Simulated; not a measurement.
The system is TbSe.

```
Tb Se
1.0
     0.00000    2.87050    2.87050
     2.87050    0.00000    2.87050
     2.87050    2.87050    0.00000
Tb Se
1 1
Direct
  0.00000 0.00000 0.00000
  0.50000 0.50000 0.50000
```

Alike in all runs: program unnamed; functional PBE; potentials or basis built-in PAW; cutoff 420 eV (not typed: the program's choice for these potentials); k mesh 8 × 8 × 8; occupations fermi-dirac, width 0.05 eV.

Starts and where they ended:

```tsv
start	free energy over the lowest (meV/atom)	net moment (μB)	site or absolute moments (μB)	gap
no spin polarisation	2538.8	-	-	none (metal or under the smearing width)
collinear spin, ferromagnetic start of up to 6 μB	0.0	5.59	Tb +5.62; Se -0.03	none (metal or under the smearing width)
collinear spin, random start of up to 2.38 μB	0.0	5.59	Tb +5.62; Se -0.03	none (metal or under the smearing width)
```

Allowing spin polarisation gains 2539 meV/atom. A still lower state may exist.

Caveats: without U or exact exchange the f levels are misplaced, which can close gaps and shift moments and volumes; the magnetic or orbital state may not be the lowest (some runs); spin-orbit coupling is left out, which moves the levels of the heavy elements (some runs).

Time and hardware: 3 timed runs behind this (PBE single point; inputs of 2 atoms) took 1.6 to 26 s of wall time each, on 2 threads of Arm Neoverse V1. Launch command: `dft run input.yaml --threads 2 --pin off --max-ram 5632MiB --backend cpu --events-out ev --progress --plain --runs-dir out`. The hosts were shared, so the times are rough. The program was a development build.
